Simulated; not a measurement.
Runs of the program on Yb. Symmetry: Fm-3m, No. 225, cubic system. The conventional cell has a = 5.486 Å, b = 5.486 Å, c = 5.486 Å, α = 90.00°, β = 90.00°, γ = 90.00°. Yb (site symmetry m-3m) has 12 Yb at 3.88 Å as nearest neighbours.

```csv
level,potentials or basis,cutoff (eV),basis error allowed,pressure (GPa),moment (μB)
PBEsol,all-electron PAW datasets made for the crystal,280,-,-3.3,0.00
PBEsol,"all-electron LAPW, scalar-relativistic",171,0.001 eV/atom,-3.3,0.00
PBE,"all-electron LAPW, scalar-relativistic",171,0.001 eV/atom,(a),0.00
PBEsol,"all-electron LAPW, non-relativistic",125,0.001 eV/atom,1.4,0.00
LDA,"all-electron LAPW, scalar-relativistic",171,0.001 eV/atom,-4.4,0.00
PBEsol,"all-electron LAPW, inner shells corrected to Dirac's equation",171,0.001 eV/atom,-3.3,0.00
r2SCAN,"all-electron LAPW, scalar-relativistic",171,0.001 eV/atom,-2.4,0.00
```

Alike in all rows: task band structure; spin collinear, ferromagnetic start; cell as given; k mesh 8 × 8 × 8; smearing fermi-dirac 0.05 eV.

Question: Fill in the values left out.

Answer: (a) -2.1.

Caveats: an open f shell can end in a state above the lowest; the starting moments weren't kept; relativity is left out, which matters for the heavier elements (some runs).

Wall-clock times: LDA band structure, 4.5 s; PBE band structure, 4.8 s; PBEsol band structure (4 runs), 4.5 to 21 s each; r2SCAN band structure, 16 s. They ran on 2 threads of AMD EPYC 9R45 (Zen 5) or Intel Xeon Platinum 8259CL (Skylake/Cascade Lake). Each time covers all that its run computed. The hosts were shared with other jobs. The program was a development build.
